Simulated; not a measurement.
Two runs on Sb2Au

The geometry is COD entry 9009002, unchecked; take it as a test cell. The listed cell was then made from it by scaling, straining or moving an atom.

First run: DFT, LDA, PAW with the program's default frozen-core files, scalar-relativistic.

Command: `dft run input.yaml --threads 1 --pin off --max-ram 3072MiB --backend cpu --events-out ev --progress --plain --runs-dir out` The run took 20 s on 1 thread of Arm Neoverse V2, on a shared host.

```yaml
crystal:
  lattice:
    - [0.0, 3.2943815399, 3.2943815399]
    - [3.2943815399, 0.0, 3.2943815399]
    - [3.2943815399, 3.2943815399, 0.0]
  atoms:
    - { symbol: Sb, position: [0.25, 0.25, 0.25] }
    - { symbol: Sb, position: [0.75, 0.75, 0.75] }
    - { symbol: Au, position: [0.0, 0.0, 0.0] }
kpoints:
  mp_grid: { grid: [9, 9, 9] }
scf:
  occupations: { method: fermi_dirac, width: 0.05 }
hamiltonian:
  xc: lda
  pseudopotentials: { kind: paw }
output:
  forces: true
  stress: true
  efg: { contact_densities: true }
relax:
  f_tol: 0.005
  max_steps: 80
  cell: {}
```

Result: converged; relaxed volume 25.342 Å³/atom; 37 SCF iterations in all.

Spin–orbit coupling is left out, though it moves levels of the heavy atoms by tenths of an eV or more.

The input is then changed:

```diff
@@ -12,7 +12,9 @@
 scf:
   occupations: { method: fermi_dirac, width: 0.05 }
+  convergence: { dr2_threshold: 1.0e-05 }
 hamiltonian:
-  xc: lda
+  xc: pbe
   pseudopotentials: { kind: paw }
+  hubbard: { sites: [{ species: Au, l: d, u_eff: 2.0 }], double_counting: fll }
 output:
   forces: true
```

(1) What does the second run give?

Results:

(1) It converged; relaxed volume 27.344 Å³/atom; 20 SCF iterations in all.
